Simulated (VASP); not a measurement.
Set up this calculation in VASP 6.6.1, as the native input.

```
Task                   : single point
Functional             : PBE
Potentials or basis    : VASP PAW PBE potentials, release 64 (As, Ga_d)
Cutoff                 : 520 eV
k mesh                 : 10 × 10 × 10
Occupations            : fermi-dirac, width 0.05 eV
Spin                   : no spin polarisation
Further INCAR settings : ALGO = Normal; EDIFF = 1e-07; NBANDS = 16
```

The structure of GaAs lies in POSCAR:

```
GaAs
1.0
   -2.4780500000      2.6317040000      1.4848330000
    2.4780500000     -2.6317040000      1.4848330000
    2.4780500000      2.6317040000     -1.4848330000
As Ga
1 1
Direct
    0.9524160000      0.9524160000      0.0000000000
    0.6020630000      0.1020630000      0.5000000000
```

Measurements of this composition are mostly on another form, of space group No. 216.

These files were run (other wordings do the same):

INCAR

```
SYSTEM = GaAs
  PREC = Accurate
  ENCUT = 520
  EDIFF = 1E-7
  ISMEAR = -1
  SIGMA = 0.05
  LREAL = .FALSE.
  LASPH = .TRUE.
  NELM = 100
  ALGO = Normal
  ISIF = 2
  LWAVE = .FALSE.
  LCHARG = .FALSE.
  GGA = PE
  NBANDS = 16
```

KPOINTS

```
Automatic mesh
0
G
  10 10 10
  0 0 0
```

Potentials or basis: VASP PAW PBE potentials, release 64 (As, Ga_d).

Run with:

```bash
$ cat potpaw_PBE.64/As/POTCAR potpaw_PBE.64/Ga_d/POTCAR > POTCAR
$ mpirun -np 1 vasp_std > vasp.out
```

It gave:

```
Pressure               : 0.0 GPa
Largest force          : 0.014 eV/Å
Band gap on the k mesh : none (metal or under the smearing width)
```

Wall time 91 s on 1 thread of Intel(R) Xeon(R) Platinum 8488C (Sapphire Rapids), on a shared host, peak memory 0.25 GiB.
